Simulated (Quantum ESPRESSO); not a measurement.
# SnS2 under changes of volume

One of the cells (24.064 Å³/atom); the others are scaled copies at fixed shape and fractional positions:

```
Sn S
1.0
     3.67585    0.00000    0.00000
    -1.83792    3.18338    0.00000
     0.00000    0.00000   12.33895
Sn S
2 4
Direct
  0.66667 0.33333 0.12501
  0.33333 0.66667 0.62501
  0.00000 0.00000 0.50659
  0.00000 0.00000 0.00659
  0.33333 0.66667 0.24340
  0.66667 0.33333 0.74340
```

Measurements of this composition are mostly on another form, of space group No. 164.

| Quantity | Value |
| --- | --- |
| Program | Quantum ESPRESSO 7.5 |
| Functional | LDA |
| Potentials or basis | GBRV 1.5 LDA |
| Cutoff | 925 eV |
| Density cutoff | 7401 eV |
| k mesh | 8 × 8 × 3 |
| Occupations | fermi-dirac, width 0.05 eV |
| Spin | no spin polarisation |

```tsv
volume (Å³/atom)	energy over the lowest point (meV/atom)	pressure (GPa)	gap on the mesh (eV)
22.620	5.89	2.7	1.32
23.102	0.29	0.9	1.29
23.583	0.00	-0.8	1.25
24.064	4.46	-2.3	1.21
24.546	?	?	?
25.027	25.50	-4.8	1.14
25.508	41.20	-5.8	1.10
```

Q: What does the run at 24.546 Å³/atom give?

A: Energy over the lowest point 13.12 meV/atom; pressure -3.6 GPa; gap on the mesh 1.17 eV.

Worked out: A Birch-Murnaghan fit of order 3 (a polynomial in V^(-2/3)) to the other rows has its minimum at 23.37 Å³/atom with B0 = V·E''(V) = 80 GPa and B' = 4.7 at fixed shape and positions, which overstates the stiffness. It gives 13.12 meV/atom at 24.546 Å³/atom, against the run's 13.12, and -dE/dV = -3.5 GPa, against -3.6. A straight line through the other rows of the gap, of slope -1.85 eV per unit of ln V, gives 1.17 eV, against the run's 1.17.

Energies are extrapolated to zero smearing.

Caveats: spin-orbit coupling is left out, which moves the levels of the heavy elements; an odd mesh through Γ misses points on the zone boundary, where band edges often lie.

Time and hardware: 7 timed runs behind this (LDA single point; inputs of 6 atoms) needed 70 to 89 s of wall time each (median 79 s), on 2 MPI ranks of Intel Xeon 6975P-C (Granite Rapids). Launch command: `OMP_NUM_THREADS=1 mpirun -n 2 pw.x -nk 2 -in pw.in > pw.out`. The hosts were shared with other jobs.
